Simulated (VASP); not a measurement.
# CoO (I4/mmm) in VASP: a series of runs, part 3 of 3

VASP 6.6.1. The steps go on from the part before.

## 4. Single point, LDA+U, collinear spin, ferromagnetic start

The input, INCAR:

```
SYSTEM = CoO
ALGO = Normal
EDIFF = 1E-6
ENCUT = 520
ISIF = 2
ISMEAR = 0
ISPIN = 2
LASPH = .True.
LCHARG = .True.
LDAU = .True.
LDAUJ = 0 0
LDAUL = 2 -1
LDAUPRINT = 1
LDAUTYPE = 2
LDAUU = 7 0
LELF = .True.
LMAXMIX = 4
LORBIT = 11
LREAL = .False.
LVHAR = .True.
LWAVE = .False.
MAGMOM = 2 0
NELM = 120
PREC = Accurate
SIGMA = 0.05
```

The input, KPOINTS:

```
k-points
0
Gamma
  9 9 9
  0 0 0
```

The input, POSCAR:

```
CoO
1.0
   -1.5080004400      1.5080004400      2.1072503600
    1.5080004400     -1.5080004400      2.1072503600
    1.5080004400      1.5080004400     -2.1072503600
Co O
1 1
Direct
    0.0000000000      0.0000000000      0.0000000000
    0.5000000000      0.5000000000      0.0000000000
```

Potentials or basis: VASP PAW LDA potentials, release 64 (Co, O).

Run with:

```bash
$ cat potpaw_LDA.64/Co/POTCAR potpaw_LDA.64/O/POTCAR > POTCAR
$ mpirun -np 1 vasp_std > vasp.out
```

OUTCAR:

```text
SYSTEM = CoO
   EDIFF = 1E-6
   ENCUT = 520
   ISIF = 2
   ISMEAR = 0
   ISPIN = 2
   LASPH = .True.
   LORBIT = 11
   LREAL = .False.
   NELM = 120
   PREC = Accurate

 ion  position               nearest neighbor table
   1  0.000  0.000  0.000-   2 2.11   2 2.11   2 2.13   2 2.13   2 2.13   2 2.13
   2  0.500  0.500  0.000-   1 2.11   1 2.11   1 2.13   1 2.13   1 2.13   1 2.13

  LATTYP: Found a body centered tetragonal cell.
 ALAT       =     3.0160008800
 C/A-ratio  =     1.3973804676

  Lattice vectors:

 A1 = (  -1.5080004400,   1.5080004400,   2.1072503600)
 A2 = (   1.5080004400,  -1.5080004400,   2.1072503600)
 A3 = (   1.5080004400,   1.5080004400,  -2.1072503600)

Analysis of symmetry for initial positions (statically):
=====================================================================
 Subroutine PRICEL returns:
 Original cell was already a primitive cell.

 Routine SETGRP: Setting up the symmetry group for a
 body centered tetragonal supercell.

 Subroutine GETGRP returns: Found 16 space group operations
 (whereof 16 operations were pure point group operations)
 out of a pool of 16 trial point group operations.

[... 957 lines left out ...]

 [... further k-points ...]

------------------------ aborting loop because EDIFF is reached ----------------------------------------

  FORCE on cell =-STRESS in cart. coord.  units (eV):
  Direction    XX          YY          ZZ          XY          YZ          ZX
  --------------------------------------------------------------------------------------
  -------------------------------------------------------------------------------------
  Total       -1.9277524     -1.9277524     -2.8181414      0.0000000      0.0000000      0.0000000
  in kB     -161.1323580   -161.1323580   -235.5560701      0.0000000      0.0000000      0.0000000
  external PRESSURE =    -185.9402620 kB  Pullay stress =       0.0000000 kB

 VOLUME and BASIS-vectors are now :
 -----------------------------------------------------------------------------
  energy-cutoff  :      520.00
  volume of cell :       19.17
      direct lattice vectors                 reciprocal lattice vectors
    -1.508000440  1.508000440  2.107250360     0.000000000  0.331564890  0.237276030
     1.508000440 -1.508000440  2.107250360     0.331564890  0.000000000  0.237276030
     1.508000440  1.508000440 -2.107250360     0.331564890  0.331564890  0.000000000

 POSITION                                       TOTAL-FORCE (eV/Angst)
 -----------------------------------------------------------------------------------
      0.00000      0.00000      0.00000         0.000000     -0.000000      0.000000
      0.00000      0.00000      2.10725        -0.000000      0.000000     -0.000000
 -----------------------------------------------------------------------------------
    total drift:                               -0.000000      0.000000     -0.000000

  FREE ENERGIE OF THE ION-ELECTRON SYSTEM (eV)
  ---------------------------------------------------
  free  energy   TOTEN  =       -11.4986692461 eV

  energy  without entropy=      -11.4957164257  energy(sigma->0) =      -11.49719284

 total charge

# of ion       s       p       d       tot
------------------------------------------
    1        0.311   0.382   7.173   7.866
    2        1.536   3.443   0.000   4.979
--------------------------------------------------
tot          1.847   3.825   7.173  12.845

 magnetization (x)

# of ion       s       p       d       tot
------------------------------------------
    1        0.017   0.017   2.803   2.838
    2        0.017   0.164   0.000   0.181
--------------------------------------------------
tot          0.034   0.181   2.803   3.019
```

Wall time 52 s (1 thread of Intel Xeon Platinum 8375C at 2.90GHz (Ice Lake), shared host); peak memory 0.15 GiB.

Results:

```
Free energy                                           : -11.4987 eV
Pressure                                              : -18.6 GPa
Band gap on the k mesh                                : none (metal or under the smearing width)
Net moment                                            : 3.00 μB per cell
Site moments                                          : Co +2.84; O +0.18 μB
Valence electrons inside the program's atomic spheres : Co 7.87; O 4.98
```

Eigenvalues of the final occupation matrices:
```tsv
site	spin	trace	eigenvalues
site 1 d	1	5.00	0.98 0.98 0.98 1.03 1.04
site 1 d	2	2.20	0.10 0.12 0.50 0.50 0.97
```

Caveat: a cell with one magnetic atom can't hold antiferromagnetic order, which such compounds often take.

## 5. Single point, LDA+U, collinear spin, antiferromagnetic start

This run uses another cell than the first one: it holds 4 atoms, not 2.

The input, INCAR:

```
PREC = Accurate ; ENCUT = 520
EDIFF = 1E-6 ; ISMEAR = 0
SIGMA = 0.05 ; LREAL = False
LASPH = True ; NELM = 100
ALGO = Normal ; ISIF = 2
LWAVE = False ; LCHARG = False
ISPIN = 2 ; MAGMOM = 2 -2 0 0
LORBIT = 11 ; LMAXMIX = 4
LDAU = True ; LDAUTYPE = 2
LDAUL = 2 -1 ; LDAUU = 7 0
LDAUJ = 0 0 ; LDAUPRINT = 1
GGA = CA
```

The input, KPOINTS:

```
Automatic mesh
0
Gamma
  8 8 8
```

The input, POSCAR:

```
CoO
1.0
   -1.5080004400      1.5080004400      2.1072503600
    1.5080004400     -1.5080004400      2.1072503600
    3.0160008800      3.0160008800     -4.2145007200
Co O
2 2
Direct
    0.0000000000      0.0000000000      0.0000000000
    0.0000000000      0.0000000000      0.5000000000
    0.5000000000      0.5000000000      0.0000000000
    0.5000000000      0.5000000000      0.5000000000
```

Run with:

```bash
$ cat potpaw_LDA.64/Co/POTCAR potpaw_LDA.64/O/POTCAR > POTCAR
$ mpirun -np 1 vasp_std > vasp.out
```

Run time: 3 min. Hardware: 1 thread of Intel Xeon Platinum 8375C at 2.90GHz (Ice Lake), shared host; peak memory 0.24 GiB.

Results (log left out):

* Free energy: -25.0646 eV
* Pressure: -12.3 GPa
* Band gap on the k mesh: 1.65 eV
* Net moment: 0.00 μB per cell
* Site moments: Co +2.84, -2.84; O +0.08, -0.08 μB
* Valence electrons inside the program's atomic spheres: Co 7.89; O 4.99

Stress tensor (GPa, compression positive):
```
-11.03   5.41   0.00
  5.41 -11.03   0.00
  0.00   0.00 -14.83
```

Levels at points of the mesh, in eV from the valence-band top:
Spin up:
| k point | band 11 | band 12 | band 13 | band 14 | band 15 | band 16 | band 17 | band 18 | band 19 |
| --- | --- | --- | --- | --- | --- | --- | --- | --- | --- |
| (0.00, 0.00, 0.00) | -2.76 | -2.75 | -1.76 | -1.72 | -1.55 | 1.65 | 2.26 | 2.62 | 4.00 |
| (0.50, 0.00, 0.00) | -2.63 | -2.52 | -2.06 | -0.30 | 0.00 | 3.54 | 4.72 | 5.71 | 5.96 |
| (0.50, 0.50, 0.00) | -3.10 | -2.97 | -2.95 | -2.89 | -2.79 | 3.20 | 3.87 | 4.16 | 6.66 |
| (0.00, 0.00, 0.50) | -2.47 | -1.90 | -1.85 | -1.59 | -1.56 | 1.65 | 2.61 | 3.89 | 5.73 |
| (0.50, 0.00, 0.50) | -3.11 | -2.83 | -2.12 | -1.32 | -0.59 | 3.51 | 4.15 | 4.71 | 7.55 |
| (0.50, 0.50, 0.50) | -3.23 | -3.23 | -2.27 | -2.27 | -1.87 | 3.21 | 3.87 | 4.83 | 8.84 |
Spin down:
```csv
k point,band 13,band 14,band 15,band 16,band 17,band 18
"(0.00, 0.00, 0.00)",-1.76,-1.72,-1.55,1.65,2.26,2.62
"(0.50, 0.00, 0.00)",-2.06,-0.30,0.00,3.54,4.72,5.71
"(0.50, 0.50, 0.00)",-2.95,-2.89,-2.79,3.20,3.87,4.16
"(0.00, 0.00, 0.50)",-1.85,-1.59,-1.56,1.65,2.61,3.89
"(0.50, 0.00, 0.50)",-2.12,-1.32,-0.59,3.51,4.15,4.71
"(0.50, 0.50, 0.50)",-2.27,-2.27,-1.87,3.21,3.87,4.83
```

Eigenvalues of the final occupation matrices:
```csv
site,spin,trace,eigenvalues
site 1 d,1,5.01,0.98 0.98 0.98 1.03 1.04
site 1 d,2,2.21,0.03 0.10 0.13 0.97 0.98
site 2 d,1,2.21,0.03 0.10 0.13 0.97 0.98
site 2 d,2,5.01,0.98 0.98 0.98 1.03 1.04
```

## 6. Single point, LDA+U, collinear spin, zero start

The input, INCAR:

```
SYSTEM = CoO
  PREC = Accurate
  ENCUT = 520
  EDIFF = 1E-7
  ISMEAR = 0
  SIGMA = 0.05
  LREAL = .False.
  LASPH = .True.
  NELM = 120
  ALGO = Normal
  ISIF = 2
  LWAVE = .False.
  LCHARG = .False.
  ISPIN = 2
  MAGMOM = 0 0
  LORBIT = 11
  LMAXMIX = 4
  LDAU = .True.
  LDAUTYPE = 2
  LDAUL = 2 -1
  LDAUU = 7 0
  LDAUJ = 0 0
  LDAUPRINT = 1
  GGA = CA
```

The input, KPOINTS:

```
Automatic mesh
0
Gamma
  9 9 9
  0 0 0
```

The input, POSCAR:

```
CoO
1.0
   -1.5080004400      1.5080004400      2.1072503600
    1.5080004400     -1.5080004400      2.1072503600
    1.5080004400      1.5080004400     -2.1072503600
Co O
1 1
Direct
    0.0000000000      0.0000000000      0.0000000000
    0.5000000000      0.5000000000      0.0000000000
```

Potentials or basis: VASP PAW LDA potentials, release 64 (Co, O).

Run with:

```bash
$ cat potpaw_LDA.64/Co/POTCAR potpaw_LDA.64/O/POTCAR > POTCAR
$ mpirun -np 1 vasp_std > vasp.out
```

Wall time 44 s (1 thread of Intel Xeon Platinum 8375C at 2.90GHz (Ice Lake), shared host); peak memory 0.15 GiB.

It converged, with:

```
Free energy                                           : -10.0328 eV
Pressure                                              : -36.3 GPa
Band gap on the k mesh                                : none (metal or under the smearing width)
Net moment                                            : 0.00 μB per cell
Valence electrons inside the program's atomic spheres : Co 8.02; O 4.91
```

Stress tensor (GPa, compression positive):
```
-36.74   0.00   0.00
  0.00 -36.74   0.00
  0.00   0.00 -35.41
```

Levels at points of the mesh, in eV from the Fermi level:
Spin up:
```csv
k point,band 6,band 7,band 8,band 9,band 10,band 11
"(0.00, 0.00, 0.00)",-3.54,-3.54,-0.97,-0.91,1.11,16.13
```
Spin down:
| k point | band 6 | band 7 | band 8 | band 9 | band 10 | band 11 |
| --- | --- | --- | --- | --- | --- | --- |
| (0.00, 0.00, 0.00) | -3.54 | -3.54 | -0.97 | -0.91 | 1.11 | 16.13 |

Eigenvalues of the final occupation matrices:
| site | spin | trace | eigenvalues |
| --- | --- | --- | --- |
| site 1 d | 1 | 3.72 | 0.39 0.41 0.97 0.97 0.97 |
| site 1 d | 2 | 3.72 | 0.39 0.41 0.97 0.97 0.97 |

Caveat: the pressure on the cell as given is tens of GPa.

## 7. Overview

```tsv
spin	U	k mesh	further INCAR settings	supercell matrix	gap on the mesh (eV)	pressure (GPa)	moment (μB)
collinear, random start	Co d U = 3 eV	9 × 9 × 9	ALGO = Normal; EDIFF = 1e-06	-	none	-16.5	3.00
collinear, ferromagnetic start	Co d U = 7 eV	9 × 9 × 9	ALGO = Normal; EDIFF = 1e-06	-	none	-18.6	3.00
collinear, antiferromagnetic start	Co d U = 7 eV	8 × 8 × 8	ALGO = Normal; EDIFF = 1e-06	[1, 0, 0, 0, 1, 0, 0, 0, 2]	1.65	-12.3	0.00
collinear, zero start	Co d U = 7 eV	9 × 9 × 9	ALGO = Normal; EDIFF = 1e-07	-	none	-36.3	0.00
```

Alike in all rows: task single point; level LDA+U; potentials or basis VASP PAW LDA potentials, release 64 (Co, O); cell as given; cutoff (eV) 520; smearing gaussian 0.05 eV.

On the cell as given the gap runs from zero (LDA+U) to 1.65 eV (LDA+U); the meshes differ, which moves gaps too.

Caveats: a cell with one magnetic atom can't hold antiferromagnetic order, which such compounds often take (some runs); the pressure on the cell as given is tens of GPa (some runs).

Absolute energies hang on the potentials; compare differences alone.
